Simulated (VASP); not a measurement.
Here is a VASP 6.6.1 calculation.

The input INCAR:

```
SYSTEM = GeSe
PREC     = Accurate       ! precision mode
ENCUT    = 520            ! plane-wave cutoff, eV
EDIFF    = 1E-7           ! SCF threshold, eV
ISMEAR   = -1             ! smearing method
SIGMA    = 0.05           ! smearing width, eV
LREAL    = .False.        ! projectors in reciprocal space
LASPH    = .True.         ! aspherical terms in the spheres
NELM     = 150            ! most SCF steps
ALGO     = Normal         ! electronic algorithm
ISIF     = 2              ! what is computed and relaxed
LWAVE    = .False.        ! write WAVECAR
LCHARG   = .False.        ! write CHGCAR
ISPIN    = 2              ! spin polarisation
MAGMOM   = 0.5 0          ! initial moments
LORBIT   = 11             ! projections on sites
GGA      = CA             ! functional
NBANDS   = 21             ! bands
```

Contents of KPOINTS:

```
regular mesh
0
Gamma
  8 8 8
  0 0 0
```

The input POSCAR:

```
GeSe
1.0
    0.0000000000      2.8084536552      2.8084536552
    2.8084536552      0.0000000000      2.8084536552
    2.8084536552      2.8084536552      0.0000000000
Se Ge
1 1
Direct
    0.5000000000      0.5000000000      0.5000000000
    0.0000000000      0.0000000000      0.0000000000
```

Potentials or basis: VASP PAW LDA potentials, release 64 (Se, Ge_d).

Launch:

```console
$ cat potpaw_LDA.64/Se/POTCAR potpaw_LDA.64/Ge_d/POTCAR > POTCAR
$ mpirun -np 1 vasp_std > vasp.out
```

Question: Estimate the band gap on the k mesh.

Answer: 0.17 eV, direct.

Question: What does it give for the pressure?

Answer: -3.3 GPa.

Question: What does it give for the net moment?

Answer: 0.00 μB per cell.

A k mesh can miss the band edges.

Cost: the LDA single point behind this (2 atoms in its input) took 35 s of wall time on one MPI rank of Intel Xeon Platinum 8488C (Sapphire Rapids). The host was shared, so the time is rough.
